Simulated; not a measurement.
Runs of the program on MgO. It takes space group Fm-3m (No. 225, cubic). The conventional cell has a = 4.194 Å, b = 4.194 Å, c = 4.194 Å, α = 90.00°, β = 90.00°, γ = 90.00°. Mg (site symmetry m-3m) has 6 O at 2.10 Å as nearest neighbours. Around O (site symmetry m-3m) lie 6 Mg at 2.10 Å. The cell is a database's computed one.

| task | level | cell | k mesh | cutoff (eV) | smearing | basis error allowed | gap on the mesh (eV) | pressure (GPa) | relaxed volume (Å³/atom) |
| --- | --- | --- | --- | --- | --- | --- | --- | --- | --- |
| relaxation of cell and atoms | PBE | relaxed | 11 × 11 × 11 | - | fermi-dirac 0.05 eV | 0.001 eV/atom | 4.45 | 0.0 | (b) |
| single point | PBE | as given | 11 × 11 × 11 | 316 | gaussian 0.014 eV | 0.001 eV/atom | 4.86 | 7.0 | - |
| phonons | PBEsol | as given | 8 × 8 × 8 | 338 | fermi-dirac 0.05 eV | 0.001 eV/atom | 4.76 | - | - |
| single point | PBE | as given | 7 × 7 × 7 | 265 | fermi-dirac 0.03 eV | 0.004 eV/atom | 4.86 | 7.0 | - |
| relaxation of cell and atoms | PBEsol+D3(BJ) | relaxed | 11 × 11 × 11 | - | fermi-dirac 0.05 eV | 0.001 eV/atom | 4.89 | 0.0 | 9.10 |
| single point | PBE | as given | 11 × 11 × 11 | 316 | gaussian 0.016 eV | 0.001 eV/atom | 4.86 | 7.0 | - |
| band structure | r2SCAN | as given | 11 × 11 × 11 | 316 | fermi-dirac 0.05 eV | 0.001 eV/atom | (a) | 1.2 | - |

Alike in all rows: potentials or basis all-electron LAPW, scalar-relativistic; no spin polarisation.

Question: Fill in the values left out.

Answer: (a) 5.76; (b) 9.63.

Caveats: an odd mesh through Γ misses points on the zone boundary, where band edges often lie (some runs).

The runs don't all hold the same shells in valence.

Wall times: PBE single point (3 runs, 2 atoms), 1.8 to 5.7 s each; r2SCAN band structure (2 atoms), 9.1 s; PBEsol+D3(BJ) cell relaxation (2 atoms), 15 s; PBE cell relaxation (2 atoms), 16 s; PBEsol phonon run, 18 s. They ran on one thread of Arm Neoverse V1. Launch command: `dft run input.yaml --threads 1 --pin off --max-ram 3072MiB --backend cpu --events-out ev --progress --plain --runs-dir out`. The times give a sense of scale, and aren't a controlled comparison. The hosts were shared, so the times are rough. The program was a development build.
